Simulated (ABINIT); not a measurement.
# Te2Pt (P-3m1) in ABINIT: a series of runs

Aim: see how the results for Te2Pt move with the level of theory and the settings. Levels: LDA+U, PBE+U. Tasks: single point, projected density of states.

Everything below comes from runs of ABINIT 10.8.3 (patched build). Logs are shortened: lines on timing, memory, paths and dates and some standing lists are left out, and cuts for length are marked. The log counts tension as positive stress, the text compression.

## 1. The crystal as given

Symmetry: P-3m1, No. 164, trigonal system. Conventional cell: a = 4.018 Å, b = 4.018 Å, c = 5.212 Å, α = 90.00°, β = 90.00°, γ = 120.00°. Around Te (site symmetry 3m) lie 3 Pt at 2.66 Å. Around Pt (site symmetry -3m) lie 6 Te at 2.66 Å.

## 2. Single point, LDA+U, collinear spin, ferromagnetic start

The input, run.abi:

```
# Pseudopotentials
pp_dirpath "./"
pseudos "Te.LDA_PW-JTH.xml, Pt.LDA_PW-JTH.xml"

# Structure
acell 3*1.0
rprim
     7.5929185294     0.0000000000     0.0000000000
    -3.7964592741     6.5756603427     0.0000000000
     0.0000000000     0.0000000000     9.8492512954
ntypat 2
znucl 52 78
natom 3
typat 1 1 2
xred
     0.3333333333     0.6666666667     0.2500000000
     0.6666666667     0.3333333333     0.7500000000
     0.0000000000     0.0000000000     0.0000000000

# Plane-wave basis
ecut 20.0
pawecutdg 40.0

# k points
kptopt 1
ngkpt 6 6 4
nshiftk 1
shiftk 0.0 0.0 0.0

# Exchange and correlation
ixc 7

# Bands and occupations
nband 15
occopt 7
tsmear 0.00183747

# Spin
nsppol 2
spinat
     0.0000000000     0.0000000000     0.0000000000
     0.0000000000     0.0000000000     0.0000000000
     0.0000000000     0.0000000000     4.0000000000

# DFT+U
usepawu 1
lpawu -1 2
upawu 0.0 5.0 eV
jpawu 0.0 0.0 eV

# SCF cycle
nstep 100
tolvrs 1.0e-9

# Output
iomode 3
prtwf 0
prtden 0
prteig 0
prtebands 0
enunit 1
```

Potentials or basis: JTH PAW LDA v2.0.

Launch:

```
abinit run.abi > log 2>&1
```

run.abo:

```text
.Version 10.8.3 of ABINIT
 Symmetries : space group P-3 m 1 (#164); Bravais hP (primitive hexag.)
================================================================================
 Values of the parameters that define the memory need of the present run
     intxc =       0    ionmov =       0      iscf =      17    lmnmax =      18
     lnmax =       6     mgfft =      40  mpssoang =       3    mqgrid =    3001
     natom =       3  nloc_mem =       2    nspden =       2   nspinor =       1
    nsppol =       2      nsym =      12    n1xccc =       1    ntypat =       2
    occopt =       7   xclevel =       1
       mpw =        2132          nfft =       40960          nkpt =          24
 PAW method is used; the additional fine FFT grid is defined by:
   mgfftf=        60    nfftf =    121500
================================================================================
================================================================================

--------------------------------------------------------------------------------
------------- Echo of variables that govern the present computation ------------
--------------------------------------------------------------------------------
 -outvars: echo values of preprocessed input variables --------
            acell      1.0000000000E+00  1.0000000000E+00  1.0000000000E+00 Bohr
              amu      1.27600000E+02  1.95080000E+02
             ecut      2.00000000E+01 Hartree
           enunit           1
              ixc           7
         kptrlatt        6    0    0      0    6    0      0    0    4
          kptrlen      3.93970052E+01
            lpawu          -1       2
            natom           3
            nband          15
            ngfft          32      32      40
          ngfftdg          45      45      60
             nkpt          24
           nspden           2
           nsppol           2
            nstep         100
             nsym          12
           ntypat           2
           occopt           7
        pawecutdg      4.00000000E+01 Hartree
           prtden           0
        prtebands           0
           prteig           0
            prtwf           0
            rprim      7.5929185294E+00  0.0000000000E+00  0.0000000000E+00
                      -3.7964592741E+00  6.5756603427E+00  0.0000000000E+00
                       0.0000000000E+00  0.0000000000E+00  9.8492512954E+00
          spgroup         164
           spinat      0.0000000000E+00  0.0000000000E+00  0.0000000000E+00
                       0.0000000000E+00  0.0000000000E+00  0.0000000000E+00
                       0.0000000000E+00  0.0000000000E+00  4.0000000000E+00
           tolvrs      1.00000000E-09
           tsmear      1.83747000E-03 Hartree
            typat      1  1  2
            upawu      0.00000000E+00  1.83746611E-01 Hartree
          usepawu           1
           useylm           1
[... 196 lines left out ...]
    3     -0.00000000000000    -0.00000000000000    -0.00000000000000
 frms,max,avg= 6.5575886E-03 1.3910746E-02   0.000E+00  0.000E+00  0.000E+00 h/b

 cartesian forces (eV/Angstrom) at end:
    1      0.00000000000000     0.00000000000000     0.71531933035650
    2      0.00000000000000    -0.00000000000000    -0.71531933035650
    3     -0.00000000000000    -0.00000000000000    -0.00000000000000
 frms,max,avg= 3.3720477E-01 7.1531933E-01   0.000E+00  0.000E+00  0.000E+00 e/A
 length scales=  1.000000000000  1.000000000000  1.000000000000 bohr
              =  0.529177210544  0.529177210544  0.529177210544 angstroms
 Fermi (or HOMO) energy (eV) =  -3.88251   Average Vxc (eV)= -10.54594
 Eigenvalues (   eV  ) for nkpt=  24  k points, SPIN UP:
 kpt#   1, nband= 15, wtk=  0.00694, kpt=  0.0000  0.0000  0.0000 (reduced coord)
 -18.16367  -14.72771  -10.94717  -10.17247  -10.17247   -8.55712   -8.55712   -7.11460
  -4.41645   -4.41645   -2.82603   -2.82603   -2.54541   -1.09746    0.39698
 prteigrs : prtvol=0 or 1, do not print more k-points.

 Eigenvalues (   eV  ) for nkpt=  24  k points, SPIN DOWN:
 kpt#   1, nband= 15, wtk=  0.00694, kpt=  0.0000  0.0000  0.0000 (reduced coord)
 -18.16368  -14.72771  -10.94717  -10.17246  -10.17246   -8.55711   -8.55711   -7.11460
  -4.41645   -4.41645   -2.82603   -2.82603   -2.54541   -1.09747    0.39698
 prteigrs : prtvol=0 or 1, do not print more k-points.

--- !EnergyTerms
iteration_state     : {dtset: 1, }
comment             : Components of total free energy in Hartree
kinetic             :  1.27327321562769E+01
hartree             :  8.45348248530494E+00
xc                  : -1.10683308258430E+01
Ewald energy        : -4.08885142525757E+01
psp_core            :  1.11291301162711E+01
local_psp           : -2.46731216263527E+01
PAW spherical_terms :  3.81299079775055E-01
internal            : -4.39333228671434E+01
'-kT*entropy'       : -3.68730963045927E-05
total_energy        : -4.39333597402397E+01
total_energy_eV     : -1.19548762097529E+03
...

--- !EnergyTermsDC
iteration_state     : {dtset: 1, }
comment             : '"Double-counting" decomposition of free energy'
band_energy         : -7.79206763988199E+00
Ewald energy        : -4.08885142525757E+01
psp_core            :  1.11291301162711E+01
xc_dc               : -1.00697315349834E+01
PAW spherical_terms :  3.68785720048715E+00
internal            : -4.39333261106829E+01
'-kT*entropy'       : -3.68730963045927E-05
total_energy_dc     : -4.39333629837792E+01
total_energy_dc_eV  : -1.19548770923650E+03
...

--- !EnergyTermsWithPAWCore
iteration_state     : {dtset: 1, }
comment             : 'Components of total free energy, including PAW core contributions'
Total energy        : -3.19813766939532E+04
Total energy DC     : -3.19813766971967E+04
Total energy (eV)   : -8.70257593897374E+05
Total energy DC (eV): -8.70257593985636E+05
...

 Cartesian components of stress tensor (hartree/bohr^3)
  sigma(1 1)= -4.71923090E-05  sigma(3 2)=  0.00000000E+00
  sigma(2 2)= -4.71923596E-05  sigma(3 1)=  0.00000000E+00
  sigma(3 3)= -4.98777560E-05  sigma(2 1)=  3.22843340E-11

-Cartesian components of stress tensor (GPa)         [Pressure=  1.4148E+00 GPa]
- sigma(1 1)= -1.38844567E+00  sigma(3 2)=  0.00000000E+00
- sigma(2 2)= -1.38844716E+00  sigma(3 1)=  0.00000000E+00
- sigma(3 3)= -1.46745425E+00  sigma(2 1)=  9.49837899E-07

== END DATASET(S) ==============================================================
================================================================================

 -outvars: echo values of variables after computation  --------
            acell      1.0000000000E+00  1.0000000000E+00  1.0000000000E+00 Bohr
           etotal     -4.3933362984E+01
            fcart      9.0784218803E-27  6.9885724153E-26  1.3910746203E-02
                       4.5392109402E-27 -6.3770723272E-26 -1.3910746203E-02
                      -1.3617632820E-26 -6.1150008818E-27 -0.0000000000E+00
            rprim      7.5929185294E+00  0.0000000000E+00  0.0000000000E+00
                      -3.7964592741E+00  6.5756603427E+00  0.0000000000E+00
                       0.0000000000E+00  0.0000000000E+00  9.8492512954E+00
           strten     -4.7192308990E-05 -4.7192359642E-05 -4.9877756041E-05
                       0.0000000000E+00  0.0000000000E+00  3.2284333981E-11
           xangst     -3.3161771431E-09  2.3197930651E+00  1.3029998316E+00
                       2.0089997220E+00  1.1598965325E+00  3.9089994948E+00
                       0.0000000000E+00  0.0000000000E+00  0.0000000000E+00
             xred      3.3333333333E-01  6.6666666667E-01  2.5000000000E-01
                       6.6666666667E-01  3.3333333333E-01  7.5000000000E-01
                       0.0000000000E+00  0.0000000000E+00  0.0000000000E+00
 Calculation completed.
```

It took 58 s on 1 thread of Arm Neoverse V2, shared host; peak memory 0.15 GiB.

What came out:

- Free energy: -1195.4877 eV
- Pressure: 1.4 GPa
- Largest force: 0.715 eV/Å
- Band gap on the k mesh: none (metal or under the smearing width)
- Net moment: 0.00 μB per cell
- Valence electrons inside the program's atomic spheres: Te 3.13; Pt 8.83

Forces on the atoms (eV/Å):
```
Te   0.000  0.000  0.715
Te   0.000  0.000 -0.715
Pt   0.000  0.000  0.000
```

Stress tensor (GPa, compression positive):
```
1.39 0.00 0.00
0.00 1.39 0.00
0.00 0.00 1.47
```

Levels at points of the mesh, in eV from the Fermi level:
Spin up:
| k point | band 9 | band 10 | band 11 | band 12 | band 13 | band 14 |
| --- | --- | --- | --- | --- | --- | --- |
| (0.00, 0.00, 0.00) | -0.53 | -0.53 | 1.06 | 1.06 | 1.34 | 2.79 |
| (0.50, 0.00, 0.00) | -3.48 | -3.42 | -3.09 | 0.13 | 2.52 | 3.56 |
| (0.00, 0.00, 0.50) | -1.53 | -1.11 | -1.11 | 2.19 | 2.19 | 4.24 |
| (0.50, 0.00, 0.50) | -3.77 | -2.61 | -0.75 | 0.54 | 1.26 | 4.31 |
Spin down:
```csv
k point,band 8,band 9,band 10,band 11,band 12,band 13,band 14,band 15
"(0.00, 0.00, 0.00)",-3.23,-0.53,-0.53,1.06,1.06,1.34,2.79,4.28
"(0.50, 0.00, 0.00)",-3.84,-3.48,-3.42,-3.09,0.13,2.52,3.56,5.47
"(0.00, 0.00, 0.50)",-2.34,-1.53,-1.11,-1.11,2.19,2.19,4.24,5.28
"(0.50, 0.00, 0.50)",-4.39,-3.77,-2.61,-0.75,0.54,1.26,4.31,4.36
```

Eigenvalues of the final occupation matrices:
```
  site  spin  trace               eigenvalues
atom 3     1   3.92  0.68 0.68 0.85 0.85 0.85
atom 3     2   3.92  0.68 0.68 0.85 0.85 0.85
```

Caveat: the U is typed as a test and isn't derived for this compound.

## 3. Single point, PBE+U, collinear spin, ferromagnetic start

Edit run.abi of step 2 so:

```diff
@@ -1,6 +1,4 @@
-# Pseudopotentials
 pp_dirpath "./"
-pseudos "Te.LDA_PW-JTH.xml, Pt.LDA_PW-JTH.xml"
+pseudos "Te.GGA_PBE-JTH.xml, Pt.GGA_PBE-JTH.xml"
 
-# Structure
 acell 3*1.0
@@ -19,7 +17,5 @@
 
-# Plane-wave basis
-ecut 20.0
+ecut 544.227725 eV
 pawecutdg 40.0
 
-# k points
 kptopt 1
@@ -29,6 +25,4 @@
 
-# Exchange and correlation
-ixc 7
+ixc 11
 
-# Bands and occupations
 nband 15
@@ -37,3 +31,2 @@
 
-# Spin
 nsppol 2
@@ -44,3 +37,2 @@
 
-# DFT+U
 usepawu 1
@@ -48,5 +40,4 @@
 upawu 0.0 5.0 eV
-jpawu 0.0 0.0 eV
+jpawu 0.0 0.5 eV
 
-# SCF cycle
 nstep 100
@@ -54,8 +45,10 @@
 
-# Output
 iomode 3
 prtwf 0
-prtden 0
 prteig 0
 prtebands 0
-enunit 1
+prtvol 2
+prtden 1
+prtvha 1
+prtvclmb 1
+prtpot 1
```

Potentials or basis: JTH PAW PBE v2.0.

Launch:

```
abinit run.abi > log 2>&1
```

run.abo:

```text
.Version 10.8.3 of ABINIT
 Symmetries : space group P-3 m 1 (#164); Bravais hP (primitive hexag.)
================================================================================
 Values of the parameters that define the memory need of the present run
     intxc =       0    ionmov =       0      iscf =      17    lmnmax =      18
     lnmax =       6     mgfft =      40  mpssoang =       3    mqgrid =    3001
     natom =       3  nloc_mem =       2    nspden =       2   nspinor =       1
    nsppol =       2      nsym =      12    n1xccc =       1    ntypat =       2
    occopt =       7   xclevel =       2
       mpw =        2132          nfft =       40960          nkpt =          24
 PAW method is used; the additional fine FFT grid is defined by:
   mgfftf=        60    nfftf =    121500
================================================================================
================================================================================

[... 766 lines left out ...]

== END DATASET(S) ==============================================================
================================================================================

 -outvars: echo values of variables after computation  --------
            acell      1.0000000000E+00  1.0000000000E+00  1.0000000000E+00 Bohr
           etotal     -4.3557870370E+01
            fcart     -1.9669914074E-26 -2.8827861236E-26  2.2141552729E-02
                       1.2104562507E-26  5.2414293278E-27 -2.2141552729E-02
                       7.5653515669E-27  2.3586431908E-26 -0.0000000000E+00
            rprim      7.5929185294E+00  0.0000000000E+00  0.0000000000E+00
                      -3.7964592741E+00  6.5756603427E+00  0.0000000000E+00
                       0.0000000000E+00  0.0000000000E+00  9.8492512954E+00
           strten     -2.9470822507E-04 -2.9470827587E-04 -2.5565624688E-04
                       0.0000000000E+00  0.0000000000E+00  3.2379992266E-11
           xangst     -3.3161771431E-09  2.3197930651E+00  1.3029998316E+00
                       2.0089997220E+00  1.1598965325E+00  3.9089994948E+00
                       0.0000000000E+00  0.0000000000E+00  0.0000000000E+00
             xred      3.3333333333E-01  6.6666666667E-01  2.5000000000E-01
                       6.6666666667E-01  3.3333333333E-01  7.5000000000E-01
                       0.0000000000E+00  0.0000000000E+00  0.0000000000E+00
 Calculation completed.
```

Run time: 67 s. Hardware: 1 thread of Arm Neoverse V2, shared host; peak memory 0.21 GiB.

What came out:

```yaml
Free_energy: -1185.2700 eV
Pressure: 8.3 GPa
Largest_force: 1.139 eV/Å
Band_gap_on_the_k_mesh: none (metal or under the smearing width)
Net_moment: 0.00 μB per cell
Valence_electrons_inside_the_program's_atomic_spheres: Te 3.11; Pt 8.81
```

Forces in eV/Å, atoms in the order of the input:
```
Te   0.000  0.000  1.139
Te   0.000  0.000 -1.139
Pt   0.000  0.000  0.000
```

Stress tensor (GPa, compression positive):
```
8.67 0.00 0.00
0.00 8.67 0.00
0.00 0.00 7.52
```

Levels at points of the mesh, in eV from the Fermi level:
Spin up:
| k point | band 9 | band 10 | band 11 | band 12 | band 13 | band 14 |
| --- | --- | --- | --- | --- | --- | --- |
| (0.00, 0.00, 0.00) | -0.55 | -0.55 | 1.05 | 1.05 | 1.35 | 2.79 |
| (0.50, 0.00, 0.00) | -3.51 | -3.43 | -3.07 | 0.15 | 2.53 | 3.57 |
| (0.00, 0.00, 0.50) | -1.50 | -1.13 | -1.13 | 2.19 | 2.19 | 4.24 |
| (0.50, 0.00, 0.50) | -3.75 | -2.64 | -0.77 | 0.54 | 1.31 | 4.34 |
Spin down:
```tsv
k point	band 9	band 10	band 11	band 12	band 13	band 14
(0.00, 0.00, 0.00)	-0.55	-0.55	1.05	1.05	1.35	2.79
(0.50, 0.00, 0.00)	-3.51	-3.43	-3.07	0.15	2.53	3.57
(0.00, 0.00, 0.50)	-1.50	-1.13	-1.13	2.19	2.19	4.24
(0.50, 0.00, 0.50)	-3.75	-2.64	-0.77	0.54	1.31	4.34
```

Eigenvalues of the final occupation matrices:
```csv
site,spin,trace,eigenvalues
atom 3,1,3.91,0.68 0.68 0.85 0.85 0.85
atom 3,2,3.91,0.68 0.68 0.85 0.85 0.85
```

Caveat: the U is typed as a test and isn't derived for this compound; forces of over 1 eV/Å show positions far from the minimum, so gaps and moduli don't describe the material at rest.

[end of part 1 of 2]
